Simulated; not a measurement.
# MoPt (P1): single point with PBE

Aim: the single point of MoPt with PBE.

All numbers are computed with an electronic-structure code; they aren't measurements. Logs are shortened: lines on timing, memory, paths and dates and some standing lists are left out, and cuts for length are marked.

## Step 1: The cell of the first run

The typed cell holds 2 atoms: a = 2.897 Å, b = 3.036 Å, c = 4.830 Å, α = 98.88°, β = 87.45°, γ = 121.05°.

The cell comes from a database or a generator and needn't be the stable form of this composition.

## Step 2: Single point, PBE

File input.yaml:

```yaml
crystal:
  lattice:
    - [2.8955054601, -0.06437879, 0.06360107]
    - [-1.5029488584, 2.62715081, -0.23400495]
    - [0.1010281437, -0.37463019, 4.81483445]
  atoms:
    - { symbol: Mo, position: [0.63997401, 0.3022758, 0.99990436] }
    - { symbol: Pt, position: [0.36002599, 0.6977242, 0.50009564] }
hamiltonian:
  xc: pbe
  pseudopotentials: { kind: paw }
kpoints:
  mp_grid: { grid: [11, 10, 6] }
scf:
  occupations: { method: fermi_dirac, width: 0.05 }
output:
  forces: true
  stress: true
  eigenvalues: true
```

Potentials or basis: built-in PAW.

Run with:

```console
$ dft run input.yaml --threads 2 --pin off --max-ram 5632MiB --backend cpu --events-out ev --progress --plain --runs-dir out
```

Output:

```text
Warning: RAYON_NUM_THREADS=2 ignored (pool sized by the plan → 2); use --threads N
Engine: dft, x86_64-unknown-linux-gnu
Pseudopotentials: kind: paw
Pseudopotential: Mo, paw, valence charge 14, recommended cutoff 420 eV (normal), Mo.paw
Pseudopotential: Pt, paw, valence charge 18, recommended cutoff 420 eV (normal), Pt.paw
Functional definition: PBE
  parameter kappa = 0.804
  parameter beta = 0.06672455060314922
  exchange = pbe_x(kappa = kappa, mu = beta*pi^2/3)
  correlation = pbe_c(beta = beta)
Crystal: 2 atoms, lattice volume = 35.927 Å³
Basis set: ecut = 420 eV, 689 PW (Γ), exchange–correlation on 40×48×72 points (8 copies of the dense FFT grid, shifted against one another)
Bands: 20, of which v1, the nominal top of the filled ones, is band 16 counted from 1 (15 counted from 0)
Symmetry: 1 space group operations
Space group: P1 (ITA 1), of the structure as read, at distance tolerance 3.3e-5 Å
k-points: 332 of 660 (time reversal used)
Non-local potential: Mo, projectors of the file, l = 0: 3, l = 1: 2, l = 2: 2, l = 3: 1
Non-local potential: Pt, projectors of the file, l = 0: 3, l = 1: 2, l = 2: 2, l = 3: 1
PAW form: soft (Blöchl's): semilocal exchange-correlation on the pseudo side does not see the compensation charge
PAW one-centre angular grid: Mo, 590 points (default); XC on 64 Gauss nodes
PAW one-centre angular grid: Pt, 590 points (default); XC on 64 Gauss nodes
Initial density: superposition of atomic densities (neutral atoms: chi_scale 0, normalization atom), corrected by the library's trained network
Initial wavefunctions: pseudopotential atomic-orbital guess
Functional: x = pbe(κ = 0.804, μ = 0.2195149727645171), c = pbe(β = 0.06672455060314922)
SCF iter   1: F=—  HF=-17478.637158 eV  |F-HF|=—  |Δ(HF+E_count)|=         —  Δρ=9.22e-3  dr2=3.62e-2  ethr=1.77e-3  ⟨swp⟩=4.7  Hψ=26247  notcnv=0
preconditioner: auto → Kerker (q_TF=auto, 2.676 Å⁻¹)  [metal: Δε(μ)=0.002 eV  Ē_g=5.139 eV  σ=0.050 eV  W_gap=0.01  n_scr=14 (ndim 8)  ℏωp=24.8 eV  f_vac=0.000  D(μ)=2.22/eV (n_scr^D=24)]
SCF iter   2: F=—  HF=-17478.637132 eV  |F-HF|=—  |Δ(HF+E_count)|=   2.59e-5  Δρ=5.10e-3  dr2=1.19e-2  ethr=1.13e-4  ⟨swp⟩=1.0  Hψ=9300  notcnv=0
SCF iter   3: F=—  HF=-17478.636451 eV  |F-HF|=—  |Δ(HF+E_count)|=   6.81e-4  Δρ=5.84e-4  dr2=1.70e-4  ethr=3.72e-5  ⟨swp⟩=1.0  Hψ=6640  notcnv=0
SCF iter   4: F=—  HF=-17478.636454 eV  |F-HF|=—  |Δ(HF+E_count)|=   3.00e-6  Δρ=1.12e-4  dr2=5.81e-6  ethr=5.30e-7  ⟨swp⟩=2.4  Hψ=9545  notcnv=0
SCF iter   5: F=—  HF=-17478.636453 eV  |F-HF|=—  |Δ(HF+E_count)|=   3.12e-7  Δρ=2.78e-5  dr2=3.36e-7  ethr=1.82e-8  ⟨swp⟩=2.7  Hψ=11181  notcnv=0
SCF iter   6: F=-17478.636453 eV  HF=-17478.636453 eV  |F-HF|=5.05e-9  |Δ(HF+E_count)|=   5.22e-8  Δρ=7.38e-6  dr2=1.86e-8  ethr=3.13e-10  ⟨swp⟩=4.4  Hψ=23138  notcnv=0
SCF 1 converged in 6 iterations: F = -17478.636453 eV  dr2 = 1.86e-8
SCF converged after 6 iterations
Free energy (F): -17478.636453 eV
Harris-Foulkes:  -17478.636453 eV  (|F-HF|=5.05e-9)
Internal energy: -17478.616953 eV  (E = F + TS)
E sigma→0 (E₀):  -17478.626703 eV
Entropy (-TS):   -0.019500 eV (-9.750 meV/atom)
Fermi energy:    18.410317 eV
--- Per-component energies (eV) ---
  E_band       = -305.537339
  E_kinetic    = 1069.111656
  E_local      = -2661.687462  (includes V_loc(G=0)·N_el)
  E_nonlocal   = 341.573007
  E_hartree    = 951.906423
  E_xc         = -441.785593
  E_vxc        = -527.110783  (∫ρ·V_xc dr)
  E_paw        = -12654.330691  (= ΣΔE_a)
  E_vpaw       = -431.234824  (= ΣTr[D̂ρ^β])
  E_aug_tail   = 0.000243  (compensation charges beyond the density's cutoff)
  E_ewald      = -4083.404536
  E_smearing   = -0.019500  (= −TS)
  E_closure    = 0.000000  (closes the sum)
  Σ components = -17478.636453   (vs F -17478.636453, Δ=0.00e0)
--- Forces (eV/Å), atoms counted from 1 ---
  atom   1  Mo     0.27742336     0.43217029     0.31002807
  atom   2  Pt    -0.27742700    -0.43217134    -0.31002120
  max |Σ_I F_I| component: 6.87e-6 eV/Å
--- Stress (GPa, compression-positive) ---
      -25.244242      -1.257642      -2.747197
       -1.257641     -23.152521      10.730292
       -2.747198      10.730298     -22.118018
  P = ⅓ Tr σ = -23.5049 GPa (-235.049 kbar)
--- Band table (eV; the first three rows and the last of 332) ---
  k-point 0: bands = ["-80.0486", "-42.8696", "-34.3803", "-34.0960", "-34.0751", "-17.0090", "-16.5269", "-16.4169", "10.3218", "13.0987", "14.9904", "15.4421", "15.7568", "16.6317", "16.8033", "17.5733", "18.3595", "18.7213", "19.9555", "20.0730"]
  k-point 1: bands = ["-80.0486", "-42.8698", "-34.3793", "-34.0960", "-34.0751", "-17.0130", "-16.5272", "-16.4169", "10.5399", "13.1416", "14.9038", "15.4901", "15.7291", "16.5588", "16.6654", "17.5357", "18.0769", "18.4497", "20.0102", "20.1158"]
  k-point 2: bands = ["-80.0486", "-42.8704", "-34.3772", "-34.0960", "-34.0751", "-17.0212", "-16.5277", "-16.4167", "11.0760", "13.2499", "14.7924", "15.2822", "15.6448", "16.2812", "16.4149", "17.1308", "17.7473", "18.6222", "19.9555", "20.2834"]
  k-point 331: bands = ["-80.0388", "-42.7749", "-34.3577", "-34.2610", "-34.1473", "-17.0630", "-16.9176", "-16.7273", "13.0771", "13.6585", "14.3708", "15.0609", "15.7266", "16.7361", "17.5479", "18.4572", "19.4585", "19.7015", "21.4491", "23.9275"]
```

Wall time 7.6 s (2 threads of Intel Xeon at 2.70GHz, shared host); peak memory 0.54 GiB.

Results:

| Property | Result |
| --- | --- |
| Free energy | -17478.6365 eV |
| Pressure | -23.5 GPa |
| Largest force | 0.600 eV/Å |
| Band gap on the k mesh | none (metal or under the smearing width) |

Forces on the atoms (eV/Å):
```
Mo   0.277  0.432  0.310
Pt  -0.277 -0.432 -0.310
```

Stress tensor (GPa, compression positive):
```
-25.24  -1.26  -2.75
 -1.26 -23.15  10.73
 -2.75  10.73 -22.12
```

The run has no spin-orbit coupling, so splittings on Pt are missing.
